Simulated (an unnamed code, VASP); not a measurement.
Two plane-wave programs on Nb3Si

```xyz
4
Lattice="4.2200 0.0000 0.0000 0.0000 4.2200 0.0000 0.0000 0.0000 4.2200" Properties=species:S:1:pos:R:3 pbc="T T T"
Nb    0.0000    2.1100    2.1100
Nb    2.1100    0.0000    2.1100
Nb    2.1100    2.1100    0.0000
Si    0.0000    0.0000    0.0000
```

Alike in both runs: task electric field gradients; functional PBE; k mesh 9 × 9 × 9; occupations fermi-dirac, width 0.05 eV; no spin polarisation.

|  | VASP | unnamed code |
| --- | --- | --- |
| version | VASP 6.6.1 | unnamed code |
| potentials or method | VASP PAW PBE potentials, release 64 (Nb_sv, Si) | PAW with the unnamed code's default frozen-core files, scalar-relativistic |
| plane-wave cutoff (eV) | 520 | 420 |
| valence electrons in the cell | 43 | 43 |

```tsv
	VASP	unnamed code	unnamed code less VASP
pressure (GPa)	-15.7	-15.5	+0.23
Vzz of the field gradient on the site that differs most (V/Å²)	-72.4	-76.2	-3.78
```

With one functional, cell and mesh, what is left measures potentials, basis and numerics. The unnamed code warned: «gradients_without_spin_orbit».

Caveats: so large a pressure means that the cell lies far from this level's equilibrium, or that cutoff or potentials fall short (VASP).
